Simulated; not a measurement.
Crystal: Ba2NF.

```
Ba F N
1.0
     4.10820    0.00000    0.00000
     0.00000    4.10820    0.00000
     0.00000    0.00000    5.59876
Ba F N
2 1 1
Direct
  0.50000 0.50000 0.50000
  0.00000 0.00000 0.00000
  0.50000 0.50000 0.00000
  0.00000 0.00000 0.50000
```

The cell comes from a database or a generator and needn't be the stable form of this composition.

Base run:

| Property | Result |
| --- | --- |
| Program | unnamed code |
| Functional | PBE |
| Potentials or basis | built-in PAW |
| Cutoff | 420 eV (not typed: the program's choice for these potentials) |
| k mesh | 5 × 5 × 4 |
| Occupations | fermi-dirac, width 0.05 eV |
| Spin | no spin polarisation |

Its results: band gap on the k mesh none (metal or under the smearing width); pressure -1.0 GPa.

Q: After a change of settings the same cell gave: band gap on the k mesh none (metal or under the smearing width); pressure 0.7 GPa. Which change was it?
A. functional from PBE to r2SCAN; cutoff from 420 eV (not typed: the program's choice for these potentials) to 500 eV (not typed: the program's choice for these potentials)
B. functional from PBE to revPBE
C. functional from PBE to LDA
D. functional from PBE to PBEsol

A: B.

revPBE binds less tightly than PBE, so the same cell stands under more pressure.

Caveats: spin-orbit coupling is left out, which moves the levels of the heavy elements; the PAW data sets come from PBE, with cores solved anew for the run's functional, which leaves a small shift of forces and pressure (some runs).

Time and hardware: 8 timed runs behind this (inputs of 4 atoms) needed 4.3 s to 1.7 min of wall time each (median 5.3 s), on 2 threads of Arm Neoverse V2. Of these: PBEsol band structure, 4.3 s; LDA band structure, 4.3 s; revPBE band structure, 4.3 s; PBE band structure, 6.2 s; r2SCAN band structure, 9.6 s; r2SCAN band structure with spin-orbit coupling, 1.7 min. The times give a sense of scale, and aren't a controlled comparison. The hosts were shared with other jobs. The program was a development build.
